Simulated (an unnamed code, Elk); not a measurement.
Core holes on Zr in ZrB

```xyz
2
Lattice="0.0000 2.3250 2.3250 2.3250 0.0000 2.3250 2.3250 2.3250 0.0000" Properties=species:S:1:pos:R:3 pbc="T T T"
Zr    0.0000    0.0000    0.0000
B     2.3250    2.3250    2.3250
```

The cell is entry 9008776 of the Crystallography Open Database, unrelaxed.

All numbers are PBE results (scalar-relativistic) from Elk 11.2.3 (with local patches), with a Γ-centred 10×10×10 k mesh, Fermi–Dirac smearing of 0.082 eV, R·Kmax = 7, lmax = 8, sphere radii Zr 2.46, B 1.70 bohr, no spin polarisation. Methods: all-electron APW+lo with Dirac cores.

Elk's basis wasn't converged run by run.

Part or all of an electron is taken from a core state of atom 1 (Zr) and put into the lowest empty bands, so the cell stays neutral. The hole repeats at 3.3 Å and is shared by both spins, which makes its energy higher than that of a spin-polarised hole, most of all for deep s shells.

PAW puts the pressure of this cell at 34.7 GPa.

```tsv
hole	ground-state level below the Fermi level (eV)	ΔE per electron (eV)	level below the new Fermi level (eV)	valence charge drawn into the sphere (e)
0.25 in 3d5/2	165.44	168.02	170.73	0.222
0.50 in 3d5/2	165.44	170.67	?	0.458
1.00 in 3d5/2	165.44	175.99	186.72	0.964
1.00 in 3d3/2	167.94	178.59	?	0.965
```

Fill in "level below the new Fermi level (eV)" for the row "1.00 in 3d3/2".

189.43.

What belongs in the row "0.50 in 3d5/2", column "level below the new Fermi level (eV)"?

176.01.

Which two entries should agree by Slater's transition-state argument, and do they?

The level at half a hole and the energy of the whole hole: 176.01 against 175.99 eV, a difference of 0.01 eV. The whole hole costs 10.6 eV more than the depth of the ground-state level.

What spin–orbit splitting do the two whole holes give?

2.60 eV, against 2.50 eV between the ground-state levels.

What does the unnamed code give on PAW files with a hole dataset, in the same cell and mesh (cutoff 420 eV, files made under PBE, valence without spin)?

3p 319.12 eV, 2p 2237.97 eV, 3d 176.48 eV. For p, d and f shells these are weighted means of the spin–orbit lines, which lie above the line of higher j. The two programs treat the hole's spin and the core's relativity in different ways, so their absolute values needn't agree.

Wall time of the runs with 2 atoms in the input: unnamed code (2 runs), 2.3 to 3.7 s each. They ran on one thread of Intel Xeon Platinum 8488C (Sapphire Rapids). The times give a sense of scale. The hosts were shared, so the times are rough. The unnamed code was a development build.
